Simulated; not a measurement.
# CaBi6P4O20: gradients and densities at the nuclei

Wanted: quadrupolar parameters for every site of CaBi6P4O20, with a sense of how robust they are. The cell is a computed entry of the Materials Project. Planned: a single point, then r2SCAN, then a check of ecutwfc with kind.

Program: an electronic-structure code. Level of theory: DFT, PBE, plane-wave PAW, default files, scalar-relativistic, as far as a step names no other. These are calculated values, not measurements.

## 1. The structure to begin with

The structure is triclinic, space group P-1 (No. 2). The conventional cell has a = 6.989 Å, b = 7.703 Å, c = 9.319 Å, α = 107.08°, β = 93.52°, γ = 112.48°. Ca (site symmetry -1) is surrounded by 8 O at 2.42 to 2.70 Å. Around Bi (site symmetry 1) lie 5 O at 2.14 to 2.42 Å. Bi (site symmetry 1) is surrounded by 5 O at 2.22 to 2.44 Å. Bi (site symmetry 1) has 8 O at 2.27 to 2.78 Å as nearest neighbours. P (site symmetry 1) is surrounded by 4 O at 1.55 to 1.56 Å. O (site symmetry 1) is surrounded by 4 Bi at 2.22 to 2.56 Å. Around O (site symmetry 1) lie 1 P at 1.56 Å. Only part of the 16 independent sites is listed.

Structure file:

```xyz
31
Lattice="6.9886 0.0000 0.0000 -2.9459 7.1178 0.0000 -0.5714 -3.1987 8.7342" Properties=species:S:1:pos:R:3 pbc="T T T"
Ca   -1.4730    3.5589    0.0000
Bi    3.1040    4.6877    2.8173
Bi    0.1941    2.8539    4.4842
Bi    2.1232    1.7964    0.7396
Bi    1.3481    2.1228    7.9946
Bi    3.2772    1.0653    4.2499
Bi    0.3672   -0.7685    5.9169
P    -0.3821    5.5255    2.1990
P     3.8534   -1.6063    6.5352
P     5.8046    0.8995    2.0868
P    -2.3333    3.0196    6.6474
O     1.3752    1.3226    5.5678
O    -2.3794    4.4484    7.2712
O    -0.0208    5.5268    0.6930
O    -0.8801    2.4493    6.6342
O     0.8357    5.1045    3.0741
O     3.7603    2.0461    7.4614
O     2.6356   -1.1853    5.6601
O    -0.7359    0.8059    3.5825
O     1.4176    4.1232    6.0627
O     5.8507   -0.5293    1.4630
O     4.3514    1.4698    2.0999
O     4.2072    3.1132    5.1516
O     2.0961    2.5966    3.1663
O     4.9859   -0.5400    6.3754
O     0.4979    0.0167    7.9018
O     3.4920   -1.6077    8.0411
O     2.9734    3.9024    0.8324
O    -0.2890    1.8730    1.2728
O     2.0537   -0.2041    2.6715
O    -1.5146    4.4591    2.3588
```

## 2. Gradients at the starting positions

input.yaml reads:

```yaml
crystal:
  lattice:
    - [6.988591, 0.0, 0.0]
    - [-2.945941, 7.11781, 0.0]
    - [-0.57136, -3.198684, 8.734176]
  atoms:
    - { symbol: Ca, position: [0.0, 0.5, 0.0] }
    - { symbol: Bi, position: [0.809249, 0.803535, 0.322556] }
    - { symbol: Bi, position: [0.336013, 0.63167, 0.513413] }
    - { symbol: Bi, position: [0.433157, 0.290429, 0.08468] }
    - { symbol: Bi, position: [0.566843, 0.709571, 0.91532] }
    - { symbol: Bi, position: [0.663987, 0.36833, 0.486587] }
    - { symbol: Bi, position: [0.190751, 0.196465, 0.677444] }
    - { symbol: P, position: [0.34084, 0.889432, 0.251771] }
    - { symbol: P, position: [0.65916, 0.110568, 0.748229] }
    - { symbol: P, position: [0.948651, 0.233743, 0.238921] }
    - { symbol: P, position: [0.051349, 0.766257, 0.761079] }
    - { symbol: O, position: [0.447978, 0.472286, 0.637478] }
    - { symbol: O, position: [0.148741, 0.999087, 0.832498] }
    - { symbol: O, position: [0.34586, 0.812133, 0.079348] }
    - { symbol: O, position: [0.225113, 0.685454, 0.759571] }
    - { symbol: O, position: [0.517321, 0.875305, 0.351957] }
    - { symbol: O, position: [0.890904, 0.671367, 0.854279] }
    - { symbol: O, position: [0.482679, 0.124695, 0.648043] }
    - { symbol: O, position: [0.053662, 0.297557, 0.410175] }
    - { symbol: O, position: [0.635281, 0.891221, 0.69413] }
    - { symbol: O, position: [0.851259, 0.000913, 0.167502] }
    - { symbol: O, position: [0.774887, 0.314546, 0.240429] }
    - { symbol: O, position: [0.946338, 0.702443, 0.589825] }
    - { symbol: O, position: [0.552022, 0.527714, 0.362522] }
    - { symbol: O, position: [0.879401, 0.252161, 0.72994] }
    - { symbol: O, position: [0.317581, 0.408916, 0.904696] }
    - { symbol: O, position: [0.65414, 0.187867, 0.920652] }
    - { symbol: O, position: [0.682419, 0.591084, 0.095304] }
    - { symbol: O, position: [0.109096, 0.328633, 0.145721] }
    - { symbol: O, position: [0.364719, 0.108779, 0.30587] }
    - { symbol: O, position: [0.120599, 0.747839, 0.27006] }
kpoints:
  mp_grid: { grid: [4, 3, 3] }
scf:
  occupations: { method: fermi_dirac, width: 0.02 }
hamiltonian:
  xc: pbe
  pseudopotentials: { kind: paw }
output:
  forces: true
  stress: true
  populations: true
  efg:
    quadrupole_moments_barn: { Ca: -0.0408, Bi: -0.516, O: -0.02558 }
    contact_densities: true
```

Launch:

```console
dft run input.yaml --threads 1 --pin off --max-ram 3072MiB --backend cpu --events-out ev --progress --plain --runs-dir out
```

Standard output:

```text
Warning: RAYON_NUM_THREADS=1 ignored (pool sized by the plan → 1); use --threads N
Bi: output.efg is read without spin–orbit coupling, which moves field gradients at and beside such atoms by some per cent and up to a factor of two; PAW files take it under magnetization.noncollinear and magnetization.spin_orbit
Engine: dft, aarch64-unknown-linux-gnu
Pseudopotentials: kind: paw
Pseudopotential: Ca, paw, valence charge 10, recommended cutoff 420 eV (normal), Ca.paw
Pseudopotential: Bi, paw, valence charge 15, recommended cutoff 420 eV (normal), Bi.paw
Pseudopotential: P, paw, valence charge 5, recommended cutoff 420 eV (normal), P.paw
Pseudopotential: O, paw, valence charge 6, recommended cutoff 420 eV (normal), O.paw
Functional definition: PBE
  parameter kappa = 0.804
  parameter beta = 0.06672455060314922
  exchange = pbe_x(kappa = kappa, mu = beta*pi^2/3)
  correlation = pbe_c(beta = beta)
Crystal: 31 atoms, lattice volume = 434.468 Å³
Basis set: ecut = 420 eV, 8485 PW (Γ), exchange–correlation on 96×108×128 points (8 copies of the dense FFT grid, shifted against one another)
Bands: 151, of which v1, the nominal top of the filled ones, is band 120 counted from 1 (119 counted from 0)
Symmetry: 2 space group operations
Space group: P-1 (ITA 2), of the structure as read, at distance tolerance 7.6e-5 Å
k-points: 19 of 36
Non-local potential: Ca, projectors of the file, l = 0: 3, l = 1: 2, l = 2: 2
Non-local potential: Bi, projectors of the file, l = 0: 2, l = 1: 2, l = 2: 2, l = 3: 2
Non-local potential: P, projectors of the file, l = 0: 2, l = 1: 2, l = 2: 2
Non-local potential: O, projectors of the file, l = 0: 2, l = 1: 2, l = 2: 1
PAW form: soft (Blöchl's): semilocal exchange-correlation on the pseudo side does not see the compensation charge
PAW one-centre angular grid: Ca, 110 points (default); XC on 64 Gauss nodes
PAW one-centre angular grid: Bi, 590 points (default); XC on 64 Gauss nodes
PAW one-centre angular grid: P, 110 points (default); XC on 64 Gauss nodes
PAW one-centre angular grid: O, 110 points (default); XC on 64 Gauss nodes
Initial density: superposition of atomic densities (neutral atoms: chi_scale 0, normalization atom), corrected by the library's trained network
Initial wavefunctions: pseudopotential atomic-orbital guess
Functional: x = pbe(κ = 0.804, μ = 0.2195149727645171), c = pbe(β = 0.06672455060314922)
SCF iter   1: F=—  HF=-90577.934574 eV  |F-HF|=—  |Δ(HF+E_count)|=         —  Δρ=1.85e-3  dr2=1.34e-2  ethr=1.77e-3  ⟨swp⟩=7.5  Hψ=13204  notcnv=0  defer=301
preconditioner: auto → Resta (q_TF=auto, 2.471 Å⁻¹)  ε∞=3.4  [insulator: Δε(μ)=3.578 eV  Ē_g=17.607 eV  σ=0.020 eV  W_gap=1.00  n_scr=108 (ndim 8)  ℏωp=27.5 eV  f_vac=0.049  D(μ)=0.00/eV (n_scr^D=0)  ε∞_Penn≈3.4]
SCF iter   2: F=—  HF=-90577.936517 eV  |F-HF|=—  |Δ(HF+E_count)|=   1.94e-3  Δρ=1.11e-3  dr2=3.46e-3  ethr=5.58e-6  ⟨swp⟩=3.3  Hψ=6481  notcnv=0  defer=487
SCF iter   3: F=—  HF=-90577.937906 eV  |F-HF|=—  |Δ(HF+E_count)|=   1.39e-3  Δρ=5.19e-4  dr2=1.11e-3  ethr=1.44e-6  ⟨swp⟩=2.0  Hψ=3705  notcnv=0  defer=487
SCF iter   4: F=—  HF=-90577.938408 eV  |F-HF|=—  |Δ(HF+E_count)|=   5.02e-4  Δρ=1.88e-4  dr2=1.69e-4  ethr=4.61e-7  ⟨swp⟩=2.0  Hψ=3699  notcnv=0  defer=487
SCF iter   5: F=—  HF=-90577.938403 eV  |F-HF|=—  |Δ(HF+E_count)|=   5.59e-6  Δρ=7.43e-5  dr2=2.54e-5  ethr=7.05e-8  ⟨swp⟩=2.0  Hψ=3702  notcnv=0  defer=487
SCF iter   6: F=—  HF=-90577.938227 eV  |F-HF|=—  |Δ(HF+E_count)|=   1.76e-4  Δρ=4.04e-5  dr2=6.69e-6  ethr=1.06e-8  ⟨swp⟩=2.0  Hψ=3856  notcnv=0  defer=487
SCF iter   7: F=—  HF=-90577.938228 eV  |F-HF|=—  |Δ(HF+E_count)|=   1.31e-6  Δρ=1.15e-5  dr2=6.01e-7  ethr=2.79e-9  ⟨swp⟩=2.0  Hψ=3580  notcnv=0  defer=487
SCF iter   8: F=—  HF=-90577.938229 eV  |F-HF|=—  |Δ(HF+E_count)|=   5.96e-7  Δρ=1.09e-5  dr2=4.83e-7  ethr=2.51e-10  ⟨swp⟩=2.1  Hψ=3891  notcnv=0  defer=487
SCF iter   9: F=-90577.938229 eV  HF=-90577.938229 eV  |F-HF|=1.12e-8  |Δ(HF+E_count)|=   1.77e-8  Δρ=1.95e-6  dr2=1.53e-8  ethr=4.17e-11  ⟨swp⟩=17.1  Hψ=19320  notcnv=0
SCF 1 converged in 9 iterations: F = -90577.938229 eV  dr2 = 1.53e-8
SCF converged after 9 iterations
Free energy (F): -90577.938229 eV
Harris-Foulkes:  -90577.938229 eV  (|F-HF|=1.12e-8)
Internal energy: -90577.938229 eV  (E = F + TS)
E sigma→0 (E₀):  -90577.938229 eV
Fermi energy:    8.920357 eV
--- Per-component energies (eV) ---
  E_band       = -942.271871
  E_kinetic    = 5924.467763
  E_local      = -17447.736451  (includes V_loc(G=0)·N_el)
  E_nonlocal   = 4532.931140
  E_hartree    = 5883.741032
  E_xc         = -2786.032586
  E_vxc        = -3186.038590  (∫ρ·V_xc dr)
  E_paw        = -70278.873290  (= ΣΔE_a)
  E_vpaw       = -2533.425627  (= ΣTr[D̂ρ^β])
  E_aug_tail   = 0.046317  (compensation charges beyond the density's cutoff)
  E_ewald      = -16406.482155
  E_smearing   = -0.000000  (= −TS)
  E_closure    = 0.000000  (closes the sum)
  Σ components = -90577.938229   (vs F -90577.938229, Δ=0.00e0)
--- Forces (eV/Å), atoms counted from 1 ---
  atom   1  Ca     0.00000000     0.00000000     0.00000000
  atom   2  Bi     0.00961952    -0.06876540    -0.10708958
  atom   3  Bi     0.06179417    -0.03405355    -0.02421629
  atom   4  Bi    -0.03424995     0.06958129     0.00593583
  atom   5  Bi     0.03424995    -0.06958129    -0.00593583
  atom   6  Bi    -0.06179417     0.03405355     0.02421629
  atom   7  Bi    -0.00961952     0.06876540     0.10708958
  atom   8  P     -0.10859648    -0.11756288     0.01818274
  atom   9  P      0.10859648     0.11756288    -0.01818274
  atom  10  P      0.04841788     0.01819043    -0.10728951
  atom  11  P     -0.04841788    -0.01819043     0.10728951
  atom  12  O     -0.02983446     0.06850261    -0.07264733
  atom  13  O     -0.01679962     0.04880397     0.03645189
  atom  14  O     -0.02010719    -0.04212632    -0.10189643
  atom  15  O      0.02354622    -0.05992359    -0.00512143
  atom  16  O      0.03588295    -0.01816354     0.07196056
  atom  17  O      0.03878881    -0.02236346     0.00086720
  atom  18  O     -0.03588295     0.01816354    -0.07196056
  atom  19  O      0.01875726    -0.02417773     0.08514794
  atom  20  O      0.05274475    -0.05585285     0.00174765
  atom  21  O      0.01679962    -0.04880397    -0.03645189
  atom  22  O     -0.02354622     0.05992359     0.00512143
  atom  23  O     -0.01875726     0.02417773    -0.08514794
  atom  24  O      0.02983446    -0.06850261     0.07264733
  atom  25  O     -0.05334789     0.00180486     0.03385094
  atom  26  O     -0.03902751    -0.02598324    -0.17817521
  atom  27  O      0.02010719     0.04212632     0.10189643
  atom  28  O      0.03902751     0.02598324     0.17817521
  atom  29  O     -0.03878881     0.02236346    -0.00086720
  atom  30  O     -0.05274475     0.05585285    -0.00174765
  atom  31  O      0.05334789    -0.00180486    -0.03385094
  max |Σ_I F_I| component: 3.47e-17 eV/Å
--- Stress (GPa, compression-positive) ---
        0.633822      -0.047160      -0.081176
       -0.047149       0.334076       0.008958
       -0.081166       0.008947       0.387298
  P = ⅓ Tr σ = 0.4517 GPa (4.517 kbar)
--- PAW observables at the nuclei: V_zz in 10²¹ V/m², potentials from the cell's mean, atoms counted from 1 ---
  atom   1  Ca V_zz =    +2.145777   η = 0.7127   by run symmetry: allowed   C_q = -2.1169 MHz
            electrostatic potential = -2217.184234 V   contact ρ = 41252.349971 e/Å³
  atom   2  Bi V_zz =   -53.066053   η = 0.4101   by run symmetry: allowed   C_q = +662.0958 MHz
            electrostatic potential = -17827.574837 V   contact ρ = 17906731.070993 e/Å³
  atom   3  Bi V_zz =   -34.930810   η = 0.3729   by run symmetry: allowed   C_q = +435.8256 MHz
            electrostatic potential = -17827.714107 V   contact ρ = 17906836.823429 e/Å³
  atom   4  Bi V_zz =   -27.826283   η = 0.3357   by run symmetry: allowed   C_q = +347.1836 MHz
            electrostatic potential = -17827.508170 V   contact ρ = 17906937.105442 e/Å³
  atom   5  Bi V_zz =   -27.826283   η = 0.3357   by run symmetry: allowed   C_q = +347.1836 MHz
            electrostatic potential = -17827.508170 V   contact ρ = 17906937.105442 e/Å³
  atom   6  Bi V_zz =   -34.930810   η = 0.3729   by run symmetry: allowed   C_q = +435.8256 MHz
            electrostatic potential = -17827.714107 V   contact ρ = 17906836.823429 e/Å³
  atom   7  Bi V_zz =   -53.066053   η = 0.4101   by run symmetry: allowed   C_q = +662.0958 MHz
            electrostatic potential = -17827.574837 V   contact ρ = 17906731.070993 e/Å³
  atom   8  P  V_zz =    -0.943029   η = 0.3009   by run symmetry: allowed
            electrostatic potential = -1493.305214 V   contact ρ = 16008.189367 e/Å³
  atom   9  P  V_zz =    -0.943029   η = 0.3009   by run symmetry: allowed
            electrostatic potential = -1493.305214 V   contact ρ = 16008.189367 e/Å³
  atom  10  P  V_zz =    +0.574523   η = 0.7162   by run symmetry: allowed
            electrostatic potential = -1493.321633 V   contact ρ = 16008.257779 e/Å³
  atom  11  P  V_zz =    +0.574523   η = 0.7162   by run symmetry: allowed
            electrostatic potential = -1493.321633 V   contact ρ = 16008.257779 e/Å³
  atom  12  O  V_zz =    -2.462402   η = 0.7136   by run symmetry: allowed   C_q = +1.5230 MHz
            electrostatic potential = -624.720274 V   contact ρ = 2159.210837 e/Å³
  atom  13  O  V_zz =    +8.874364   η = 0.6793   by run symmetry: allowed   C_q = -5.4890 MHz
            electrostatic potential = -624.737555 V   contact ρ = 2157.238145 e/Å³
  atom  14  O  V_zz =    +8.712013   η = 0.1338   by run symmetry: allowed   C_q = -5.3886 MHz
            electrostatic potential = -624.867028 V   contact ρ = 2156.988898 e/Å³
  atom  15  O  V_zz =    +8.535021   η = 0.4812   by run symmetry: allowed   C_q = -5.2791 MHz
            electrostatic potential = -624.890592 V   contact ρ = 2157.288890 e/Å³
  atom  16  O  V_zz =    +9.332921   η = 0.2782   by run symmetry: allowed   C_q = -5.7726 MHz
            electrostatic potential = -624.690643 V   contact ρ = 2156.976322 e/Å³
  atom  17  O  V_zz =    +8.937000   η = 0.3330   by run symmetry: allowed   C_q = -5.5277 MHz
            electrostatic potential = -624.863855 V   contact ρ = 2156.827084 e/Å³
  atom  18  O  V_zz =    +9.332921   η = 0.2782   by run symmetry: allowed   C_q = -5.7726 MHz
            electrostatic potential = -624.690643 V   contact ρ = 2156.976322 e/Å³
  atom  19  O  V_zz =    +8.147298   η = 0.6145   by run symmetry: allowed   C_q = -5.0393 MHz
            electrostatic potential = -624.805378 V   contact ρ = 2157.573875 e/Å³
  atom  20  O  V_zz =    +8.443909   η = 0.3952   by run symmetry: allowed   C_q = -5.2227 MHz
            electrostatic potential = -624.781054 V   contact ρ = 2157.476393 e/Å³
  atom  21  O  V_zz =    +8.874364   η = 0.6793   by run symmetry: allowed   C_q = -5.4890 MHz
            electrostatic potential = -624.737555 V   contact ρ = 2157.238145 e/Å³
  atom  22  O  V_zz =    +8.535021   η = 0.4812   by run symmetry: allowed   C_q = -5.2791 MHz
            electrostatic potential = -624.890592 V   contact ρ = 2157.288890 e/Å³
  atom  23  O  V_zz =    +8.147298   η = 0.6145   by run symmetry: allowed   C_q = -5.0393 MHz
            electrostatic potential = -624.805378 V   contact ρ = 2157.573875 e/Å³
  atom  24  O  V_zz =    -2.462402   η = 0.7136   by run symmetry: allowed   C_q = +1.5230 MHz
            electrostatic potential = -624.720274 V   contact ρ = 2159.210837 e/Å³
  atom  25  O  V_zz =    +8.658129   η = 0.1239   by run symmetry: allowed   C_q = -5.3552 MHz
            electrostatic potential = -624.819472 V   contact ρ = 2157.131784 e/Å³
  atom  26  O  V_zz =    -5.812301   η = 0.7261   by run symmetry: allowed   C_q = +3.5950 MHz
            electrostatic potential = -624.626980 V   contact ρ = 2158.939583 e/Å³
  atom  27  O  V_zz =    +8.712013   η = 0.1338   by run symmetry: allowed   C_q = -5.3886 MHz
            electrostatic potential = -624.867028 V   contact ρ = 2156.988898 e/Å³
  atom  28  O  V_zz =    -5.812301   η = 0.7261   by run symmetry: allowed   C_q = +3.5950 MHz
            electrostatic potential = -624.626980 V   contact ρ = 2158.939583 e/Å³
  atom  29  O  V_zz =    +8.937000   η = 0.3330   by run symmetry: allowed   C_q = -5.5277 MHz
            electrostatic potential = -624.863855 V   contact ρ = 2156.827084 e/Å³
  atom  30  O  V_zz =    +8.443909   η = 0.3952   by run symmetry: allowed   C_q = -5.2227 MHz
            electrostatic potential = -624.781054 V   contact ρ = 2157.476393 e/Å³
  atom  31  O  V_zz =    +8.658129   η = 0.1239   by run symmetry: allowed   C_q = -5.3552 MHz
            electrostatic potential = -624.819472 V   contact ρ = 2157.131784 e/Å³
--- Band table (eV; the first three rows and the last of 19) ---
  k-point 0: bands = ["-31.1059", "-14.8098", "-14.8017", "-14.7361", "-14.7301", "-14.6755", "-14.6428", "-14.6275", "-14.6253", "-14.6059", "-14.6057", "-14.5991", "-14.5940", "-14.5918", "-14.5789", "-14.5703", "-14.5692", "-14.5619", "-14.5597", "-14.5543", "-14.5451", "-14.5423", "-14.5337", "-14.5105", "-14.4688", "-14.4667", "-14.4664", "-14.4477", "-14.4403", "-14.4307", "-14.3987", "-13.1127", "-13.0948", "-12.8611", "-12.7986", "-12.2001", "-12.1420", "-12.0652", "-10.7302", "-10.6882", "-10.6784", "-10.5145", "-10.4833", "-10.4318", "-10.4275", "-10.4229", "-10.3820", "-10.3024", "-10.2609", "-10.2348", "-10.1531", "-9.4150", "-9.3511", "-8.7656", "-2.6920", "-2.5134", "-2.3077", "-2.1582", "-2.0351", "-1.6707", "-0.1607", "-0.0747", "0.2797", "1.4748", "1.6557", "1.7255", "1.7534", "1.8336", "1.9091", "2.1788", "2.2438", "2.3219", "2.3936", "2.5898", "2.6398", "2.9065", "3.0513", "3.3866", "3.4878", "3.5985", "3.7754", "3.7795", "4.0532", "4.1035", "4.1919", "4.2695", "4.3966", "4.4489", "4.5676", "4.6614", "4.8240", "4.9792", "5.0518", "5.0835", "5.2428", "5.3259", "5.3448", "5.3987", "5.4681", "5.5237", "5.5262", "5.6259", "5.7746", "5.8041", "5.9697", "5.9848", "6.0780", "6.0949", "6.2718", "6.2846", "6.2887", "6.4242", "6.4383", "6.5850", "6.5935", "6.6992", "6.7540", "6.8763", "7.0039", "7.0768", "10.6888", "11.6627", "11.7265", "11.9162", "12.1085", "12.1297", "12.2972", "12.3724", "12.5283", "12.7160", "12.7868", "12.7932", "13.1336", "13.2790", "13.3570", "13.4949", "13.5962", "13.9776", "14.0391", "14.1773", "14.6695", "14.8522", "15.1417", "15.4056", "16.0182", "16.3794", "16.4811", "16.5571", "16.5910", "16.7772", "16.9318"]
[... 3 lines left out ...]
--- Löwdin populations: 31 sites ---
  site symbol       q [e]
     0     Ca      8.2846
     1     Bi     13.5160
     2     Bi     13.5084
     3     Bi     13.4561
     4     Bi     13.4561
     5     Bi     13.5084
     6     Bi     13.5160
     7      P      2.8956
     8      P      2.8956
     9      P      2.8933
    10      P      2.8933
    11      O      6.7947
    12      O      6.8151
    13      O      6.8769
    14      O      6.8366
    15      O      6.8336
    16      O      6.8823
    17      O      6.8336
    18      O      6.8419
    19      O      6.8191
    20      O      6.8151
    21      O      6.8366
    22      O      6.8419
    23      O      6.7947
    24      O      6.8798
    25      O      6.8177
    26      O      6.8769
    27      O      6.8177
    28      O      6.8823
    29      O      6.8191
    30      O      6.8798
  spilling = 0.009920 (of n_electrons = 240.000000)
```

Wall time 2.2 min (1 thread of Arm Neoverse V2, shared host); peak memory 1.3 GiB.

At the end: gap on the mesh 3.57 eV, largest force 0.184 eV/Å, pressure 0.5 GPa.

The printed gradients, by site: the first 14 of 16.

| site | atoms | first shell | V_zz (10²¹ V/m²) | η | C_Q (MHz) |
| --- | --- | --- | --- | --- | --- |
| Ca | 1 | 8 O at 2.42–2.70 Å | 2.15 | 0.71 | -2.12 (⁴³Ca) |
| Bi2 | 2, 7 | 5 O at 2.14–2.42 Å | -53.1 | 0.41 | 662 (²⁰⁹Bi) |
| Bi3 | 3, 6 | 5 O at 2.22–2.44 Å; also 1 O at 2.73 Å | -34.9 | 0.37 | 436 (²⁰⁹Bi) |
| Bi4 | 4, 5 | 8 O at 2.27–2.78 Å | -27.8 | 0.34 | 347 (²⁰⁹Bi) |
| P8 | 8, 9 | 4 O at 1.55–1.56 Å | -0.94 | 0.30 | – |
| P10 | 10, 11 | 4 O at 1.55–1.56 Å | 0.57 | 0.72 | – |
| O12 | 12, 24 | 4 Bi at 2.22–2.56 Å | -2.46 | 0.71 | 1.52 (¹⁷O) |
| O13 | 13, 21 | 1 P at 1.56 Å; also 2 Bi at 2.34–2.73 Å | 8.87 | 0.68 | -5.49 (¹⁷O) |
| O14 | 14, 27 | 1 P at 1.55 Å; also 1 Bi at 2.42 Å, 1 Ca at 2.54 Å | 8.71 | 0.13 | -5.39 (¹⁷O) |
| O15 | 15, 22 | 1 P at 1.56 Å; also 2 Bi at 2.44–2.63 Å, 1 Ca at 3.18 Å | 8.54 | 0.48 | -5.28 (¹⁷O) |
| O16 | 16, 18 | 1 P at 1.56 Å; also 3 Bi at 2.32–3.33 Å | 9.33 | 0.28 | -5.77 (¹⁷O) |
| O17 | 17, 29 | 1 P at 1.55 Å; also 1 Ca at 2.42 Å, 1 Bi at 2.47 Å | 8.94 | 0.33 | -5.53 (¹⁷O) |
| O19 | 19, 23 | 1 P at 1.56 Å; also 4 Bi at 2.42–3.33 Å | 8.15 | 0.61 | -5.04 (¹⁷O) |
| O20 | 20, 30 | 1 P at 1.55 Å; also 2 Bi at 2.37–2.78 Å | 8.44 | 0.40 | -5.22 (¹⁷O) |

C_Q = eQV_zz/h, which is 24.18 MHz for Q = 1 b and V_zz = 10²¹ V/m²; η = (V_xx − V_yy)/V_zz. Nuclear quadrupole moments: year-2017 set (Pyykkö). A dash under C_Q marks elements without a common quadrupolar isotope.

Direction of the V_zz axis (Cartesian unit vector):

| site | atom | x | y | z |
| --- | --- | --- | --- | --- |
| Ca | 1 | 0.84 | 0.24 | -0.49 |
| Bi2 | 2 | 0.24 | 0.39 | 0.89 |
| Bi3 | 3 | 0.71 | -0.62 | 0.34 |
| Bi4 | 4 | 0.22 | 0.96 | -0.19 |
| P8 | 8 | -0.26 | 0.63 | 0.73 |
| P10 | 10 | 0.70 | -0.13 | 0.71 |
| O12 | 12 | 0.44 | 0.55 | 0.71 |
| O13 | 13 | -0.02 | 0.97 | 0.26 |
| O14 | 14 | -0.36 | 0.07 | 0.93 |
| O15 | 15 | 0.94 | -0.33 | -0.10 |

(Continued in part 2 of 3.)
